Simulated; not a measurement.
CoPd:

```
Pd Co
1.0
     1.34593    0.77707    4.29392
    -1.34593    0.77707    4.29392
     0.00000   -1.55415    4.29392
Pd Co
1 1
Direct
  0.50000 0.50000 0.50000
  0.00000 0.00000 0.00000
```

The cell comes from a database or a generator and needn't be the stable form of this composition.

```yaml
Program: an electronic-structure code
Task: phonons
Functional: PBE
Potentials_or_basis: built-in PAW
Cutoff: "420 eV (not typed: the program's choice for these potentials)"
k_mesh: 10 × 10 × 10
Occupations: fermi-dirac, width 0.05 eV
Spin: collinear spin, ferromagnetic start
Starting_moments: "[0.0, 2.0] μB"
q_mesh: 2 × 2 × 2
Path: "[[\"G\", \"L\", \"B1\"], [\"B\", \"Z\", \"G\", \"X\"], [\"Q\", \"F\", \"P1\", \"Z\"], [\"L\", \"P\"]]"
Points_for_each_segment_of_the_path: 8
```

Task: Is this structure dynamically stable at this level, and how far does the spectrum reach?

Result: Yes, as far as this q mesh shows: no mode on the path is imaginary. The highest frequency is 256 cm⁻¹.

A q mesh this small can miss soft modes between its points.

Caveat: the q mesh is small, so phonon branches between its points and thermal values are rough.
